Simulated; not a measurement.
## SnS under changes of volume

One of the cells (34.810 Å³/atom); the others are scaled copies at fixed shape and fractional positions:

```
Sn S
1.0
     0.00000    3.26514    3.26514
     3.26514    0.00000    3.26514
     3.26514    3.26514    0.00000
Sn S
1 1
Direct
  0.00000 0.00000 0.00000
  0.25000 0.25000 0.25000
```

Measurements of this composition are mostly on another form, of space group No. 62.

```yaml
Program: an electronic-structure code
Functional: PBE0
Potentials_or_basis: built-in PAW
Cutoff: "420 eV (not typed: the program's choice for these potentials)"
k_mesh: 4 × 4 × 4
Occupations: fermi-dirac, width 0.05 eV
Spin: no spin polarisation
```

```tsv
volume (Å³/atom)	energy over the lowest point (meV/atom)	pressure (GPa)	gap on the mesh (eV)
32.722	7.55	1.8	0.92
33.418	1.88	0.9	1.02
34.114	0.00	0.0	1.10
34.810	1.53	-0.7	1.18
35.506	?	?	?
36.203	13.61	-2.0	1.33
36.899	23.58	-2.6	1.40
```

Question: What does the run at 35.506 Å³/atom give?

Answer: Energy over the lowest point 6.18 meV/atom; pressure -1.4 GPa; gap on the mesh 1.26 eV.

Worked out: A Birch-Murnaghan fit of order 3 (a polynomial in V^(-2/3)) to the other rows has its minimum at 34.14 Å³/atom with B0 = V·E''(V) = 38 GPa and B' = 3.9. It gives 6.16 meV/atom at 35.506 Å³/atom, against the run's 6.18, and -dE/dV = -1.4 GPa, against -1.4. A straight line through the other rows of the gap, of slope 3.95 eV per unit of ln V, gives 1.25 eV, against the run's 1.26.

Energies are extrapolated to zero smearing.

Caveats: some runs use coarse meshes; spin-orbit coupling is left out, which moves the levels of the heavy elements; the PAW data sets come from PBE, with cores solved anew for the run's functional, which leaves a small shift of forces and pressure; the thresholds are loose for stress.

A mesh can miss the band edges.

Cost: 7 timed runs behind this (PBE0 single point; inputs of 2 atoms) took 10 to 12 s of wall time each (median 11 s), on 2 threads of Arm Neoverse V2. Launch command: `dft run input.yaml --threads 2 --pin off --max-ram 5632MiB --backend cpu --events-out ev --progress --plain --runs-dir out`. The hosts were shared, so the times are rough. The program was a development build.
